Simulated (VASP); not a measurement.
# MoSe2 under changes of volume

One of the cells (29.266 Å³/atom); the others are scaled copies at fixed shape and fractional positions:

```
CELL_PARAMETERS angstrom
3.34315 0.00000 0.00000
-1.67157 2.89525 0.00000
0.00000 0.00000 36.28321
ATOMIC_POSITIONS crystal
Mo 0.33333 0.66667 0.09444
Mo 0.33333 0.66667 0.71746
Mo 0.66667 0.33333 0.28254
Mo 0.66667 0.33333 0.90556
Se 0.66667 0.33333 0.04854
Se 0.66667 0.33333 0.67162
Se 0.33333 0.66667 0.23664
Se 0.33333 0.66667 0.85967
Se 0.66667 0.33333 0.14033
Se 0.66667 0.33333 0.76336
Se 0.33333 0.66667 0.32838
Se 0.33333 0.66667 0.95146
```

| Property | Result |
| --- | --- |
| Program | VASP 6.6.1 |
| Functional | PBE |
| Potentials or basis | VASP PAW PBE potentials, release 64 (Mo_sv, Se) |
| Cutoff | 520 eV |
| k mesh | 9 × 9 × 1 |
| Occupations | fermi-dirac, width 0.05 eV |
| Spin | no spin polarisation |

| volume (Å³/atom) | energy over the lowest point (meV/atom) | gap on the mesh (eV) | largest force (eV/Å) |
| --- | --- | --- | --- |
| 26.971 | ? | ? | ? |
| 27.545 | 23.27 | 1.21 | 0.982 |
| 28.118 | 8.54 | 1.19 | 0.625 |
| 29.266 | 0.00 | 1.16 | 0.061 |
| 29.840 | 4.78 | 1.14 | 0.336 |
| 30.414 | 14.78 | 1.12 | 0.590 |

**Question.** What does the run at 26.971 Å³/atom give?

**Answer.** Energy over the lowest point 46.04 meV/atom; gap on the mesh 1.23 eV; largest force 1.368 eV/Å.

Worked out: A Birch-Murnaghan fit of order 3 (a polynomial in V^(-2/3)) to the other rows has its minimum at 29.07 Å³/atom with B0 = V·E''(V) = 85 GPa and B' = 4.6 at fixed shape and positions, which overstates the stiffness. It gives 46.11 meV/atom at 26.971 Å³/atom, against the run's 46.04. A straight line through the other rows of the gap, of slope -0.885 eV per unit of ln V, extrapolates to 1.23 eV, against the run's 1.23.

Energies are extrapolated to zero smearing.

A mesh can miss the band edges. Spin-orbit coupling on Mo, Se is left out.

Time and hardware: 6 timed runs behind this (PBE equation of state; inputs of 12 atoms) took 4.3 to 8.1 min of wall time each (median 6 min), on one MPI rank of Intel Xeon 6975P-C (Granite Rapids). Launch command: `mpirun -np 1 vasp_std > vasp.out`. The hosts were shared with other jobs, which can slow a run.
